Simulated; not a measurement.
**VP4: relaxation**

Input:

```yaml
crystal:
  lattice:
    - [5.303524, 0.0, 0.0]
    - [2.651762, -5.545052, 0.0]
    - [2.112122, 0.0, -5.539797]
  atoms:
    - { symbol: P, position: [0.49914, 0.55312, 0.8114] }
    - { symbol: P, position: [0.94774, 0.55312, 0.6886] }
    - { symbol: P, position: [0.50086, 0.44688, 0.1886] }
    - { symbol: P, position: [0.05226, 0.44688, 0.3114] }
    - { symbol: V, position: [0.06271, 0.87458, 0.75] }
    - { symbol: V, position: [0.93729, 0.12542, 0.25] }
    - { symbol: P, position: [0.36728, 0.81884, 0.322] }
    - { symbol: P, position: [0.81388, 0.81884, 0.178] }
    - { symbol: P, position: [0.63272, 0.18116, 0.678] }
    - { symbol: P, position: [0.18612, 0.18116, 0.822] }
  symmetry: { tolerance: 0.0003 }
kpoints:
  mp_grid: { grid: [4, 4, 3], shift: [0, 0, 0] }
magnetization:
  spin_polarized: false
scf:
  occupations: { method: fermi_dirac }
  lower_state_search: "off"
hamiltonian:
  pseudopotentials: { kind: paw }
  xc: pbe
basis:
  ecutwfc: 420
  fft_grid_basis: typed
relax:
  max_steps: 80
  cell: { p_target: 20.0 }
output:
  forces: true
  stress: true
  eigenvalues: true
  bader: true
  populations: true
  elf: true
  write_potential: true
  volumetric_format: npy
  dos:
    e_range: [-12, 8]
    de: 0.05
    projected: { site_lists: { P: [P], V: [V] } }
  write_density: true
checkpoint:
  read: saved_state
```

Run with:

```bash
dft run input.yaml --threads 2 --pin off --max-ram 2560MiB --backend cpu --events-out ev --progress --plain --runs-dir out
```

Origin of the cell: a database entry, scaled a little.

The smearing width isn't typed, so it takes its default of 0.1 eV.

The saved state is a converged single point of the same cell.

Output (shortened):

```
SCF iter   1: F=—  HF=-11874.029514 eV  Δρ=9.38e-4  dr2=9.88e-4
SCF iter   2: F=—  HF=-11874.029705 eV  Δρ=4.36e-4  dr2=2.91e-4
SCF iter   3: F=—  HF=-11874.029790 eV  Δρ=8.81e-5  dr2=2.75e-5
SCF iter   4: F=—  HF=-11874.029781 eV  Δρ=2.91e-5  dr2=2.56e-6
SCF iter   5: F=—  HF=-11874.029781 eV  Δρ=7.70e-6  dr2=1.40e-7
SCF iter   6: F=-11874.029781 eV  HF=-11874.029781 eV  Δρ=2.50e-6  dr2=1.17e-8
relax step   1: F+E_penalty+E_count = -11874.029781 eV  Δ(F+E_penalty+E_count) = +0.000e0 eV  max|allowed force component| = 2.935e-1 eV/Å  Δτ_max = 0.0000 Å  P = -2.469 GPa  Ω = 162.916 Å³ […]
relax step   2: F+E_penalty+E_count = -11873.585526 eV  Δ(F+E_penalty+E_count) = +4.443e-1 eV  max|allowed force component| = 1.270e-1 eV/Å  Δτ_max = 0.0452 Å  P = +13.040 GPa  Ω = 145.018 Å³ […]
relax step   3: F+E_penalty+E_count = -11872.752629 eV  Δ(F+E_penalty+E_count) = +8.329e-1 eV  max|allowed force component| = 1.298e-1 eV/Å  Δτ_max = 0.0554 Å  P = +22.253 GPa  Ω = 136.992 Å³ […]
relax step   4: F+E_penalty+E_count = -11872.990660 eV  Δ(F+E_penalty+E_count) = -2.380e-1 eV  max|allowed force component| = 5.796e-2 eV/Å  Δτ_max = 0.0075 Å  P = +20.089 GPa  Ω = 138.720 Å³ […]
relax step   5: F+E_penalty+E_count = -11872.976158 eV  Δ(F+E_penalty+E_count) = +1.450e-2 eV  max|allowed force component| = 6.999e-2 eV/Å  Δτ_max = 0.0070 Å  P = +20.057 GPa  Ω = 138.597 Å³ […]
relax step   6: F+E_penalty+E_count = -11872.984655 eV  Δ(F+E_penalty+E_count) = -8.496e-3 eV  max|allowed force component| = 5.098e-3 eV/Å  Δτ_max = 0.0015 Å  P = +19.985 GPa  Ω = 138.663 Å³ […]
relax step   7: F+E_penalty+E_count = -11872.980094 eV  Δ(F+E_penalty+E_count) = +4.560e-3 eV  max|allowed force component| = 4.964e-3 eV/Å  Δτ_max = 0.0000 Å  P = +19.980 GPa  Ω = 138.663 Å³  stress off target by 2.88e-2 GPa […]
SCF 7 converged in 6 iterations: F = -11872.980094 eV  dr2 = 1.87e-11
basis re-selected at this cell: Δ(F+E_penalty+E_count) = +4.560e-3 eV, ΔP = -0.005 GPa vs the last step (what re-selecting the basis moved, of the pressure what is left beyond the Pulay corre […]
SCF converged after 6 iterations
Free energy (F): -11872.980094 eV
Harris-Foulkes:  -11872.980094 eV  (|F-HF|=3.64e-12)
Internal energy: -11872.864835 eV  (E = F + TS)
E sigma→0 (E₀):  -11872.922465 eV
Entropy (-TS):   -0.115259 eV (-11.526 meV/atom)
Fermi energy:    12.342179 eV
--- Per-component energies (eV) ---
  E_band       = -192.046091
  E_kinetic    = 1278.842712
  E_local      = -3316.590846  (includes V_loc(G=0)·N_el)
  E_nonlocal   = 180.409554
  E_hartree    = 1483.117678
  E_xc         = -770.031004
  E_vxc        = -840.123171  (∫ρ·V_xc dr)
  E_paw        = -6783.609970  (= ΣΔE_a)
  E_vpaw       = -460.820178  (= ΣTr[D̂ρ^β])
  E_aug_tail   = 0.000553  (compensation charges beyond the density's cutoff)
  E_ewald      = -3945.003511
  E_smearing   = -0.115259  (= −TS)
  Σ components = -11872.980094   (vs F -11872.980094, Δ=0.00e0)
--- Forces (eV/Å), atoms counted from 1 ---
  atom   1  P     -0.001409    -0.004964     0.001364
  atom   2  P      0.001409    -0.004964    -0.001364
  atom   3  P      0.001409     0.004964    -0.001364
  atom   4  P     -0.001409     0.004964     0.001364
  atom   5  V     -0.000000     0.000596     0.000000
  atom   6  V      0.000000    -0.000596    -0.000000
  atom   7  P     -0.003025    -0.003723    -0.000576
  atom   8  P      0.003025    -0.003723     0.000576
  atom   9  P      0.003025     0.003723     0.000576
  atom  10  P     -0.003025     0.003723    -0.000576
  max |Σ_I F_I| component: 3.47e-18 eV/Å
--- Stress (GPa, compression-positive) ---
       19.974180      -0.000000      -0.008470
       -0.000000      19.971504       0.000000
       -0.008470       0.000000      19.995016
  P = ⅓ Tr σ = 19.9802 GPa (199.802 kbar)
--- Relaxed structure (6 steps of the walk, 6 accepted, 1 SCFs on fresh bases) ---
  F+E_penalty+E_count = -11872.980094 eV   max|allowed force component| = 4.964e-3 eV/Å   (the final SCF, on the basis selected at the relaxed cell)
  cell:  # Å, volume = 138.6634 Å³
    - [5.084026, -2.410e-17, 0.108580]
    - [2.542013, -5.282369, 0.054290]
    - [1.911290, -9.266e-17, -5.122455]
  atoms:
    - { symbol: P, position: [0.489828, 0.569644, 0.806369] }
    - { symbol: P, position: [0.940528, 0.569644, 0.693631] }
    - { symbol: P, position: [0.510172, 0.430356, 0.193631] }
    - { symbol: P, position: [0.059472, 0.430356, 0.306369] }
    - { symbol: V, position: [0.056714, 0.886573, 0.750000] }
    - { symbol: V, position: [0.943286, 0.113427, 0.250000] }
    - { symbol: P, position: [0.371813, 0.811659, 0.326693] }
    - { symbol: P, position: [0.816528, 0.811659, 0.173307] }
    - { symbol: P, position: [0.628187, 0.188341, 0.673307] }
    - { symbol: P, position: [0.183472, 0.188341, 0.826693] }
--- Löwdin populations: 10 sites ---
  site symbol       q [e]
     0      P      4.8561
     1      P      4.8561
     2      P      4.8561
     3      P      4.8561
     4      V     12.8038
     5      V     12.8038
     6      P      4.9908
     7      P      4.9908
     8      P      4.9908
     9      P      4.9908
  spilling = 0.015225 (of n_electrons = 66.000000)
--- Bader charges: 10 sites ---
  site symbol  charge [e]  shift [e]
     0      P     -0.1302     0.0013
     1      P     -0.1303     0.0013
     2      P     -0.1303     0.0013
     3      P     -0.1303     0.0013
     4      V      0.9915     0.0031
     5      V      0.9915     0.0031
     6      P     -0.3655     0.0002
     7      P     -0.3654     0.0002
     8      P     -0.3655     0.0002
     9      P     -0.3655     0.0002
  estimated error of the sums over rays = 8.9e-4 e
```

The starting structure.

Space group C2/c (No. 15); the run's cell has a = 5.304 Å, b = 6.146 Å, c = 5.929 Å, α = 81.16°, β = 69.13°, γ = 64.44°. Shortest distances: P–P 2.21 Å, P–V 2.38 Å, V–V 3.27 Å.

The relaxed structure.

Space group C2/c (No. 15); the run's cell has a = 5.085 Å, b = 5.862 Å, c = 5.467 Å, α = 81.78°, β = 70.76°, γ = 64.30°. Shortest distances: P–P 2.14 Å, P–V 2.26 Å, V–V 2.98 Å.

* Enthalpy lowered by: 197.8 meV/atom
* Volume change: -14.89 %
* Final pressure: 19.98 GPa
* Relaxation steps listed: 7
* Gap on the mesh: none (metal)

Caveats: no spin polarisation, so a magnetic state may lie lower; the k mesh is coarse if the cell is a metal; the relaxation held the start's symmetry, so the end may be a saddle point.

Time: 100 s on 2 threads of Arm Neoverse V1 (shared host), peak memory 0.49 GiB, from a saved density.
